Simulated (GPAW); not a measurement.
# AlP: single point with PW91

**Experimental background.**

From a printed reference work, data compilation, for a bulk crystal of AlP at 4.2 K: band gap 2.505 eV (indirect).

Crystal: AlP.

```
P Al
1.0
     0.00000    2.72550    2.72550
     2.72550    0.00000    2.72550
     2.72550    2.72550    0.00000
P Al
1 1
Direct
  0.75000 0.75000 0.75000
  0.00000 0.00000 0.00000
```

* Program: GPAW 26.7.0
* Task: single point
* Functional: PW91
* Potentials or basis: PAW data sets generated in the run's folder for this functional
* Cutoff: 600 eV
* Basis: pw
* k mesh: 8 × 8 × 8
* Occupations: fermi-dirac, width 0.05 eV
* Spin: no spin polarisation

```yaml
Pressure: 2.7 GPa
Band_gap_on_the_k_mesh: 1.58 eV, indirect (least direct gap 3.33 eV)
```

Levels at points of the mesh, in eV from the valence-band top:
```
           k point  band 2  band 3  band 4  band 5  band 6  band 7
(0.00, 0.00, 0.00)    0.00    0.00    0.00    3.33    4.58    4.58
(0.50, 0.50, 0.00)   -5.32   -2.11   -2.11    1.58    2.48   11.11
(0.50, 0.50, 0.50)   -5.54   -0.76   -0.76    2.84    4.83    4.83
```

It took 14 s on 1 thread of Arm Neoverse V1 (shared host), peak memory 0.14 GiB.

Against the measured gap of AlP, 2.505 eV (indirect; 4.2 K; a printed reference work, data compilation), the calculated 1.58 eV is off by -0.92 eV. The value is that of PW91 on a finite k mesh, which can miss the band edges, without temperature or zero-point motion. Semilocal functionals fall short of measured gaps as a rule.
